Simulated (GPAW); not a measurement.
# Ti2AlC (P6_3/mmc) in GPAW: a series of runs, part 2 of 2

GPAW 26.7.0. Earlier steps stand in the parts before.

### Step 3. Band structure, LDA

Input file run.py:

```python
from ase import Atoms
from ase.dft.bandgap import bandgap
from ase.io import write
from ase.units import GPa
from gpaw import GPAW, PW

atoms = Atoms(['Ti', 'Ti', 'Ti', 'Ti', 'Al', 'Al', 'C', 'C'],
              cell=[[3.0574483753, 0.0, 0.0],
                    [-1.5287241877, 2.6478279638, 0.0],
                    [0.0, 0.0, 13.68598019]],
              scaled_positions=[[0.3333333333, 0.6666666667, 0.41598689],
                                [0.6666666667, 0.3333333333, 0.91598689],
                                [0.6666666667, 0.3333333333, 0.58401311],
                                [0.3333333333, 0.6666666667, 0.08401311],
                                [0.6666666667, 0.3333333333, 0.25],
                                [0.3333333333, 0.6666666667, 0.75],
                                [0.0, 0.0, 0.5],
                                [0.0, 0.0, 0.0]],
              pbc=True)

calc = GPAW(mode=PW(800),
            xc='LDA',
            kpts={'size': (7, 7, 2), 'gamma': True},
            occupations={'name': 'fermi-dirac', 'width': 0.05},
            nbands=57,
            convergence={'density': 1e-05, 'energy': 1e-05},
            maxiter=150,
            txt='gpaw.txt')
atoms.calc = calc
energy = atoms.get_potential_energy()
forces = atoms.get_forces()
stress = atoms.get_stress()
calc.write('gs.gpw')
write('result.traj', atoms)
print(f'Energy: {energy:.6f} eV')
print('Forces (eV/A):')
print(forces.round(4))
print('Stress (GPa):', (stress / GPa).round(3))
print('Fermi level:', round(calc.get_fermi_level(), 4), 'eV')
print(f'Gap: {bandgap(calc)[0]:.4f} eV, direct: {bandgap(calc, direct=True)[0]:.4f} eV')

path = atoms.cell.bandpath('GMKGALHA,LM,KH', npoints=60, eps=1e-4)
bs_calc = calc.fixed_density(kpts=path, symmetry='off', nbands=83,
                             convergence={'bands': 'CBM+6.0', 'eigenstates': 1e-6}, txt='bands.txt')
bs = bs_calc.band_structure()
bs.write('bs.json')
print(f'Gap on the path: {bandgap(bs_calc)[0]:.4f} eV')
```

Potentials or basis: the program's PAW data sets (release 1.2.1) made for this functional, pw.

Launch:

```bash
$ OMP_NUM_THREADS=1 python run.py
```

gpaw.txt:

```text
__  _  _
 | _ |_)|_||  |
 |__||  | ||/\| - 26.7.0

Input parameters:
  mode=PW(ecut=800.0),
  convergence={'density': 1e-05, 'energy': 1e-05},
  kpts=MonkhorstPack(size=(7, 7, 2), gamma=True),
  maxiter=150,
  nbands=57,
  occupations=Occupations(name='fermi-dirac', width=0.05),
  xc=XC(name='LDA')

Diagonalizing LCAO Hamiltonian
Converting LCAO to pw mode

            Ti

         Al

            Ti

       C Ti

            Al

         Ti

       C

Atoms  # Å, Bohr magnetons
|   | symbol |         x |        y |         z |    initial magnetic moments |
|---|--------|-----------|----------|-----------|-----------------------------|
| 0 |     Ti | -0.000000 | 1.765219 |  5.693188 | ( 0.0000,  0.0000,  0.0000) |
| 1 |     Ti |  1.528724 | 0.882609 | 12.536178 | ( 0.0000,  0.0000,  0.0000) |
| 2 |     Ti |  1.528724 | 0.882609 |  7.992792 | ( 0.0000,  0.0000,  0.0000) |
| 3 |     Ti | -0.000000 | 1.765219 |  1.149802 | ( 0.0000,  0.0000,  0.0000) |
| 4 |     Al |  1.528724 | 0.882609 |  3.421495 | ( 0.0000,  0.0000,  0.0000) |
| 5 |     Al | -0.000000 | 1.765219 | 10.264485 | ( 0.0000,  0.0000,  0.0000) |
| 6 |      C |  0.000000 | 0.000000 |  6.842990 | ( 0.0000,  0.0000,  0.0000) |
| 7 |      C |  0.000000 | 0.000000 |  0.000000 | ( 0.0000,  0.0000,  0.0000) |

Unit cell  # Å
| periodic |         x |        y |         z |   lengths |     angles |
|----------|-----------|----------|-----------|-----------|------------|
|      yes |  3.057448 | 0.000000 |  0.000000 |  3.057448 |  90.000000 |
|      yes | -1.528724 | 2.647828 |  0.000000 |  3.057448 |  90.000000 |
|      yes |  0.000000 | 0.000000 | 13.685980 | 13.685980 | 120.000000 |

Number of symmetries: 12
Symmetry operations  # r_c * U_cc + t_c -> r_c
|    | kind |            matrix            |
|----|------|------------------------------|
|  0 |  σ   |  1, 1, 0,  0,-1, 0,  0, 0, 1 |
|  1 |  S6  |  1, 1, 0, -1, 0, 0,  0, 0,-1 |
|  2 |  E   |  1, 0, 0,  0, 1, 0,  0, 0, 1 |
|  3 |  C2  |  1, 0, 0, -1,-1, 0,  0, 0,-1 |
|  4 |  C2  |  0, 1, 0,  1, 0, 0,  0, 0,-1 |
|  5 |  C3  |  0, 1, 0, -1,-1, 0,  0, 0, 1 |
|  6 |  S6  |  0,-1, 0,  1, 1, 0,  0, 0,-1 |
|  7 |  σ   |  0,-1, 0, -1, 0, 0,  0, 0, 1 |
|  8 |  σ   | -1, 0, 0,  1, 1, 0,  0, 0, 1 |
|  9 |  i   | -1, 0, 0,  0,-1, 0,  0, 0,-1 |
| 10 |  C3  | -1,-1, 0,  1, 0, 0,  0, 0, 1 |
| 11 |  C2  | -1,-1, 0,  0, 1, 0,  0, 0,-1 |

BZ-sampling:
  Number of BZ points: 98
  Number of IBZ points: 16

  Monkhorst-Pack size: [7, 7, 2]
  Monkhorst-Pack shift: [0.0, 0.0, 0.25]

K-points  # in reciprocal-cell coordinates
|     |                                coordinates |     weight |
|-----|--------------------------------------------|------------|
|   0 | (  0.00000000,   0.00000000,   0.00000000) | 0.01020408 |
|   1 | (  0.00000000,   0.00000000,   0.50000000) | 0.01020408 |
|   2 | (  0.14285714,   0.00000000,   0.00000000) | 0.06122449 |
|   3 | (  0.14285714,   0.00000000,   0.50000000) | 0.06122449 |
|   4 | (  0.28571429,  -0.14285714,   0.00000000) | 0.06122449 |
|   5 | (  0.28571429,  -0.14285714,   0.50000000) | 0.06122449 |
|   6 | (  0.28571429,   0.00000000,   0.00000000) | 0.06122449 |
|   7 | (  0.28571429,   0.00000000,   0.50000000) | 0.06122449 |
|   8 | (  0.42857143,  -0.14285714,   0.00000000) | 0.12244898 |
|   9 | (  0.42857143,  -0.14285714,   0.50000000) | 0.12244898 |
| ... |                                            |            |
|  15 | (  0.42857143,   0.42857143,   0.50000000) | 0.06122449 |

Plane wave coefficients: 5721
Cutoff: 800.0 eV

Spin-components: 1 (collinear spins)
Bands:           57
Projectors:      44
Spin-degeneracy: 2
Datatype:        complex128

Parallelization:
  kpt:    1
  domain: 1
  band:   1

Density:
  Valence electrons: 62.0
  Components: 1
  Grid points: [20 20 90]
  Charge: 0.0  # |e|

Potential:
  Grid points: [20 20 90]

species:
  Ti:
    name:    Titanium
    Z:       22.0
    valence: 12
    core:    10
    charge:  0.0  # [|e|]
    compensation charges:
      type: gauss
      rc: 0.38  # [Å]
      lmax: 2
    cutoffs:
      filter: 2.23  # [Å]
      core: 1.02  # [Å]
    projectors
    | kind |    occ | energy [eV] | rcut [Å] |
    |------|--------|-------------|----------|
    |   3s |  2.000 |     -62.257 |    1.270 |
    |   4s |  2.000 |      -4.593 |    1.270 |
    |   3p |  6.000 |     -38.791 |    1.058 |
    |   4p |  0.000 |      -1.536 |    1.058 |
    |   3d |  2.000 |      -4.463 |    1.058 |
    |    d |        |      22.748 |    1.058 |

    Using partial waves for Ti as LCAO basis

  Al:
    name:    Aluminium
    Z:       13.0
    valence: 3
    core:    10
    charge:  0.0  # [|e|]
    compensation charges:
      type: gauss
      rc: 0.34  # [Å]
      lmax: 2
    cutoffs:
      filter: 1.91  # [Å]
      core: 2.36  # [Å]
    projectors
    | kind |    occ | energy [eV] | rcut [Å] |
    |------|--------|-------------|----------|
    |   3s |  2.000 |      -7.830 |    1.085 |
    |   3p |  1.000 |      -2.783 |    1.085 |
    |    s |        |      19.382 |    1.085 |
    |    p |        |      24.428 |    1.085 |
    |    d |        |       0.000 |    1.085 |

    Using partial waves for Al as LCAO basis

  C:
    name:    Carbon
    Z:       6.0
    valence: 4
    core:    2
    charge:  0.0  # [|e|]
    compensation charges:
      type: gauss
      rc: 0.20  # [Å]
      lmax: 2
    cutoffs:
      filter: 1.14  # [Å]
      core: 1.14  # [Å]
    projectors
    | kind |    occ | energy [eV] | rcut [Å] |
    |------|--------|-------------|----------|
    |   2s |  2.000 |     -13.639 |    0.635 |
    |   2p |  2.000 |      -5.414 |    0.635 |
    |    s |        |      13.573 |    0.635 |
    |    p |        |      21.797 |    0.635 |
    |    d |        |       0.000 |    0.635 |

    Using partial waves for C as LCAO basis

Reference energy: -107890.243928  # eV

eigensolver:
  PPCG
  Converge bands: occupied
  niter=2

density mixing:
  MSR1-Mixer
  Pratt-step length: 0.05
  Maximum mixing coefficient: 0.75
  Old densities: 10
  SVD Regularization: 0.005
  Good broyden scale: 1.0
  Trust region scale: 1.0
  Backstep threshold: 4.0
  History deletion threshold: 6.0
  Fourier metric: weight=20.0, sigma=0.015

occupation numbers:
  Fermi-Dirac:
    width: 0.0500  # eV

poisson solver:
  ecut: 6400.0  # eV

xc functional:
  name: None

convergence criteria:
- Maximum integral of absolute [dens]ity change: 1e-05 electrons / valence electron
- Maximum [total energy] change in last 3 cyles: 1e-05 eV / valence electron
- Maximum integral of absolute [eigenst]ate change: 4e-08 eV^2 / valence electron
maximum number of iterations: 150

SCF iterations
|iter     | |      energy | eigst |  dens |
|---------|-|-------------|-------|-------|
|iter:   1| |  -71.335168 | +0.32 |       |
|iter:   2| |  -68.966306 | -1.39 | -0.97 |
|iter:   3| |  -64.767826 | -0.37 | -1.03 |
|iter:   4| |  -64.686505 | -1.77 | -1.58 |
|iter:   5| |  -64.815012 | -2.35 | -1.78 |
|iter:   6| |  -64.829780 | -2.81 | -1.69 |
|iter:   7| |  -64.672545 | -2.86 | -1.69 |
|iter:   8| |  -64.672236 | -3.82 | -2.54 |
|iter:   9| |  -64.672138c| -4.99 | -3.22 |
|iter:  10| |  -64.672136c| -5.93 | -3.75 |
|iter:  11| |  -64.672135c| -6.53 | -4.08 |
|iter:  12| |  -64.672134c| -7.45c| -4.46 |
|iter:  13| |  -64.672134c| -8.03c| -4.95 |
|iter:  14| |  -64.672134c| -8.43c| -5.61c|

Converged in 14 steps
Energy contributions relative to reference atoms: (reference = -107890.243928)

Energy contributions:
  Kinetic:          53.062134
  Coulomb:         -52.845806
  Zero:              0.108400
  External:          0.000000
  Xc:              -64.990407
  Entropy:          -0.012910
  Spinorbit:         0.000000
  ----------------------------
  Free energy:     -64.678589
  Extrapolated:    -64.672134

dipole moment: (-6.069424, -10.512551, -27.168412)  # |e|*Ang

Fermi level: 7.779
Eigenvalues  # (at kpt = [0.000, 0.000, 0.000])
| band index |      eig [eV] | occ [0-2] |
|------------|---------------|-----------|
|          0 |       -48.086 |     2.000 |
|        ... |               |           |
|         20 |         2.555 |     2.000 |
|         21 |         3.473 |     2.000 |
|         22 |         5.590 |     2.000 |
|         23 |         5.590 |     2.000 |
|         24 |         5.594 |     2.000 |
|         25 |         5.594 |     2.000 |
[... 8 lines left out ...]
|         34 |         9.653 |     0.000 |
|         35 |         9.653 |     0.000 |
|        ... |               |           |
|         56 |        20.874 |     0.000 |

No gap
No difference between direct/indirect transitions

Forces  # eV/Ang
|        x |        y |        z |
|----------|----------|----------|
|  0.00000 |  0.00000 |  0.48201 |  # Ti   0
|  0.00000 | -0.00000 |  0.48212 |  # Ti   1
|  0.00000 | -0.00000 | -0.48201 |  # Ti   2
| -0.00000 |  0.00000 | -0.48212 |  # Ti   3
|  0.00000 | -0.00000 | -0.00000 |  # Al   4
| -0.00000 |  0.00000 |  0.00000 |  # Al   5
|  0.00000 |  0.00000 |  0.00000 |  # C    6
| -0.00000 |  0.00000 |  0.00000 |  # C    7

Stress tensor  # eV/Ang^3
|        x |        y |        z |
|----------|----------|----------|
| 0.041988 | 0.000000 | 0.000000 |
| 0.000000 | 0.041988 | 0.000000 |
| 0.000000 | 0.000000 | 0.045065 |

# Writing to gs.gpw (mode='')
```

It took 6.1 min on 1 thread of Arm Neoverse V2, shared host; peak memory 0.97 GiB.

Results:

```
Free energy             : -64.6786 eV
Pressure                : -6.9 GPa
Largest force           : 0.482 eV/Å
Band gap along the path : none (metal or under the smearing width)
```

Forces on the atoms (eV/Å):
```
Ti   0.000  0.000  0.482
Ti   0.000  0.000  0.482
Ti   0.000  0.000 -0.482
Ti   0.000  0.000 -0.482
Al   0.000  0.000  0.000
Al   0.000  0.000  0.000
C    0.000  0.000  0.000
C    0.000  0.000  0.000
```

Stress tensor (GPa, compression positive):
```
-6.73  0.00  0.00
 0.00 -6.73  0.00
 0.00  0.00 -7.22
```

Levels at the corners of the path, in eV from the Fermi level:
```
point  band 28  band 29  band 30  band 31  band 32  band 33  band 34  band 35
    Γ    -1.21     0.43     0.73     0.95     0.95     0.97     0.97     1.87
    M    -2.01    -1.22    -1.19    -0.62    -0.60     1.72     2.19     2.26
    K    -1.06    -1.04    -1.04    -0.65    -0.65    -0.10     0.97     2.00
    Γ    -1.21     0.43     0.73     0.95     0.95     0.97     0.97     1.87
    A    -1.64     0.60     0.60     0.96     0.96     0.96     0.96     1.90
    L    -2.26    -1.19    -1.19    -0.61    -0.61     1.97     1.97     2.37
    H    -1.43    -1.10    -1.10    -0.60    -0.60     0.43     0.43     1.84
    A    -1.64     0.60     0.60     0.96     0.96     0.96     0.96     1.90
    L    -2.26    -1.19    -1.19    -0.61    -0.61     1.97     1.97     2.37
    M    -2.01    -1.22    -1.19    -0.62    -0.60     1.72     2.19     2.26
    K    -1.06    -1.04    -1.04    -0.65    -0.65    -0.10     0.97     2.00
    H    -1.43    -1.10    -1.10    -0.60    -0.60     0.43     0.43     1.84
```

### Step 4. The reference run

An earlier run on the cell as given: functional PBEsol; potentials or basis PAW data sets generated in the run's folder for this functional; cutoff 800 eV; basis pw; k mesh 10 × 10 × 2; occupations fermi-dirac, width 0.05 eV; no spin polarisation.

- Pressure: -2.8 GPa
- Largest force: 0.280 eV/Å
- Band gap on the k mesh: none (metal or under the smearing width)

### Step 5. The runs side by side

| task | level | potentials or basis | k mesh | band path | band points | pressure (GPa) | largest force (eV/Å) |
| --- | --- | --- | --- | --- | --- | --- | --- |
| band structure | PBEsol | PAW data sets generated in the run's folder for this functional, pw | 7 × 7 × 2 | GMKGALHA,LM,KH | 60 | -2.9 | 0.28 |
| band structure | LDA | the program's PAW data sets (release 1.2.1) made for this functional, pw | 7 × 7 × 2 | GMKGALHA,LM,KH | 60 | -6.9 | 0.48 |
| single point | PBEsol | PAW data sets generated in the run's folder for this functional, pw | 10 × 10 × 2 | - | - | -2.8 | 0.28 |

Alike in all rows: no spin polarisation; cell as given; cutoff (eV) 800; smearing fermi-dirac 0.05 eV.

Total energies depend on the potentials used, so only differences within one code and one set of settings carry meaning.
